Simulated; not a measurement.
This input for HfV2 was spoiled on purpose:

```yaml
crystal:
  lattice:
    - [0.0, 3.659444008, 3.659444008]
    - [3.659444008, 0.0, 3.659444008]
    - [3.659444008, 3.659444008, 0.0]
  atoms:
    - { symbol: Hf, position: [0.5, 0.5, 0.5] }
    - { symbol: Hf, position: [0.75, 0.75, 0.75] }
    - { symbol: V, position: [0.125, 0.125, 0.125], spin: 1.0 }
    - { symbol: V, position: [0.625, 0.125, 0.125], spin: 1.0 }
    - { symbol: V, position: [0.125, 0.125, 0.625], spin: 1.0 }
    - { symbol: V, position: [0.125, 0.625, 0.125], spin: 1.0 }
basis:
  ecutwfc: 420
  ecutrho_ratio: 4
kpoints:
  mp_grid: { grid: [1, 1, 1] }
hamiltonian:
  xc: pbe
scf:
  occupations: { method: gaussian, width: 0.05 }
  max_iter: 50
output:
  forces: true
  stress: true
magnetization:
  spin_polarized: true
```

Launched as:
```sh
dft run input.yaml --threads 4 --pin off --max-ram 7168MiB --backend cpu --events-out ev --progress --plain --runs-dir out
```

What the program printed:

```
SCF iter   1: F=—  HF=-43095.537790 eV  |F-HF|=—  |Δ(HF+E_count)|=         —  Δρ=8.15e-2 (↑8.15e-2 ↓2.85e-2)  dr2=5.06e0  dr2_m=1.97e0  M=2.000 μB ∫|m|=2.043 μB
Mixer restart at iter 1: flushing history
SCF iter   2: F=—  HF=-43092.847830 eV  |F-HF|=—  |Δ(HF+E_count)|=    2.69e0  Δρ=5.04e-2 (↑5.04e-2 ↓3.15e-2)  dr2=1.60e0  dr2_m=1.16e0  M=2.000 μB ∫|m|=2.009 μB
SCF iter   3: F=—  HF=-43093.471800 eV  |F-HF|=—  |Δ(HF+E_count)|=   6.24e-1  Δρ=1.64e-2 (↑1.64e-2 ↓1.26e-2)  dr2=2.04e-1  dr2_m=1.35e-1  M=2.000 μB ∫|m|=2.021 μB
SCF iter   4: F=—  HF=-43093.533822 eV  |F-HF|=—  |Δ(HF+E_count)|=   6.20e-2  Δρ=1.90e-3 (↑1.54e-3 ↓1.90e-3)  dr2=7.09e-3  dr2_m=3.44e-4  M=2.000 μB ∫|m|=2.099 μB
SCF iter   5: F=—  HF=-43093.543611 eV  |F-HF|=—  |Δ(HF+E_count)|=   9.79e-3  Δρ=9.90e-4 (↑9.90e-4 ↓6.97e-4)  dr2=3.11e-3  dr2_m=5.02e-5  M=2.000 μB ∫|m|=2.110 μB
SCF iter   6: F=—  HF=-43093.542298 eV  |F-HF|=—  |Δ(HF+E_count)|=   1.31e-3  Δρ=2.67e-4 (↑2.67e-4 ↓1.43e-4)  dr2=1.13e-4  dr2_m=1.15e-5  M=2.000 μB ∫|m|=2.111 μB
SCF iter   7: F=—  HF=-43093.542171 eV  |F-HF|=—  |Δ(HF+E_count)|=   1.27e-4  Δρ=7.22e-5 (↑5.11e-5 ↓7.22e-5)  dr2=6.74e-6  dr2_m=6.96e-7  M=2.000 μB ∫|m|=2.112 μB
SCF iter   8: F=—  HF=-43093.542188 eV  |F-HF|=—  |Δ(HF+E_count)|=   1.73e-5  Δρ=2.56e-5 (↑2.05e-5 ↓2.56e-5)  dr2=9.57e-7  dr2_m=1.90e-7  M=2.000 μB ∫|m|=2.113 μB
SCF iter   9: F=—  HF=-43093.542189 eV  |F-HF|=—  |Δ(HF+E_count)|=   1.08e-6  Δρ=5.13e-6 (↑5.13e-6 ↓5.09e-6)  dr2=4.12e-8  dr2_m=1.02e-8  M=2.000 μB ∫|m|=2.113 μB
SCF iter  10: F=-43093.542189 eV  HF=-43093.542189 eV  |F-HF|=1.41e-9  |Δ(HF+E_count)|=   5.05e-8  Δρ=1.07e-6 (↑9.23e-7 ↓1.07e-6)  dr2=1.88e-9  dr2_m=3.28e-10  M=2.000 μB ∫|m|=2.113 μB
```

```
SCF 1 converged in 10 iterations: F = -43093.542189 eV  dr2 = 1.88e-9
SCF converged after 10 iterations
Magnetization: 2.0000 μB (53.0000 up, 51.0000 down)
Absolute magnetization: 2.1575 μB (∫|ρ↑−ρ↓|, with the PAW one-centre terms)
Per-site moments (μB) at R_I (Å): [(0.32146, 1.25163), (0.32146, 1.25163), (0.03316, 1.06739), (0.03316, 1.06739), (0.03316, 1.06739), (0.03316, 1.06739)]
Free energy (F): -43093.542189 eV
E sigma→0 (E₀):  -43093.522907 eV
Entropy (-TS):   -0.038566 eV (-6.428 meV/atom)
Fermi energy:    18.714688 eV
--- Forces (eV/Å), atoms counted from 1 ---
  atom   1  Hf     0.00000000     0.00000000     0.00000000
  atom   2  Hf     0.00000000     0.00000000     0.00000000
  atom   3  V      0.00000000     0.00000000     0.00000000
  atom   4  V      0.00000000     0.00000000     0.00000000
  atom   5  V      0.00000000     0.00000000     0.00000000
  atom   6  V      0.00000000     0.00000000     0.00000000
--- Stress (GPa, compression-positive) ---
      -12.128785       0.000000       0.000000
        0.000000     -12.128785       0.000000
        0.000000       0.000000     -12.128785
  P = ⅓ Tr σ = -12.1288 GPa (-121.288 kbar)
```

What is wrong with it?

One k-point for a small cell. Against the sound input: kpoints.mp_grid.grid: [8, 8, 8] → [1, 1, 1] (the cap on iterations is only a precaution).

The run converged all the same; its pressure of -12 GPa shows the fault against the sound run's. Its energy lies -229 meV/atom from the sound one. Cost: 0.8 s on 4 threads of Arm Neoverse V2 (shared host), peak memory 0.35 GiB. The run before the change (PBE, 420 eV, 8×8×8 mesh) gave:

| run | P (GPa) | gap on the mesh (eV) | cell moment (μB) | largest force component (eV/Å) |
| --- | --- | --- | --- | --- |
| sound | 0.0 | metal | 1.01 | 0.000 |
| spoiled | -12.1 | 0 (bands touch) | 2.00 | 0.000 |

The two runs also differ in their start: the sound one had the moments 0.00, 0.00, 0.16, 0.16, 0.16, 0.16 μB typed, and went on from the state of an earlier run.

The chain of runs began from a cell as deposited in COD, expanded in volume.

Of that run: The run wasn't fully tested for a lower electronic state. So small a moment in a metal hangs on mesh and smearing, and semilocal functionals can overstate it, so the real crystal may have none.
